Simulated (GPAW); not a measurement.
BaHCl:

```
CELL_PARAMETERS angstrom
4.40800 0.00000 0.00000
0.00000 4.40800 0.00000
0.00000 0.00000 7.20200
ATOMIC_POSITIONS crystal
Ba 0.50000 0.00000 0.78500
Ba 0.00000 0.50000 0.21500
Cl 0.50000 0.00000 0.35000
Cl 0.00000 0.50000 0.65000
H 0.50000 0.50000 0.00000
H 0.00000 0.00000 0.00000
```

| Property | Result |
| --- | --- |
| Program | GPAW 26.7.0 |
| Task | single point |
| Functional | PBE |
| Potentials or basis | GPAW PAW data sets (gpaw-data 1.2.1) |
| Cutoff | 600 eV |
| Basis | pw |
| k mesh | 6 × 6 × 4 |
| Occupations | fermi-dirac, width 0.05 eV |
| Spin | no spin polarisation |

On this cell: pressure 0.8 GPa; largest force 0.377 eV/Å; band gap on the k mesh 3.29 eV, direct.

The same run follows on a disturbed copy (atoms moved at random, drawn with an rms of 0.05 Å):

```xyz
6
Lattice="4.4080 0.0000 0.0000 0.0000 4.4080 0.0000 0.0000 0.0000 7.2020" Properties=species:S:1:pos:R:3 pbc="T T T"
Ba    2.2190   -0.0393    5.6525
Ba   -0.0049    2.1814    1.5808
Cl    2.1725   -0.0131    2.5287
Cl    0.0120    2.1952    4.6899
H     2.1879    2.1892    0.0273
H     0.0044    0.0267   -0.0032
```

Q: What does the disturbed cell give?

A: The energy moves by +3.4 meV/atom; pressure 0.8 GPa; largest force 0.512 eV/Å; band gap on the k mesh 3.24 eV, direct.

Forces on the atoms (eV/Å):
```
Ba  -0.040  0.098  0.475
Ba  -0.032  0.054 -0.509
Cl   0.064 -0.011 -0.077
Cl  -0.021 -0.035  0.111
H    0.033 -0.016 -0.027
H   -0.004 -0.090  0.027
```

Stress tensor (GPa, compression positive):
```
 0.53  0.00  0.09
 0.00  0.54 -0.02
 0.09 -0.02  1.32
```

Caveats: spin-orbit coupling is left out, which moves the levels of the heavy elements.

A k mesh can miss the band edges.

Cost: of two timed runs behind this (PBE single point; inputs of 6 atoms), the shorter took 70 s of wall time and the longer 2.8 min, on one thread of Arm Neoverse V2. The hosts were shared with other jobs.
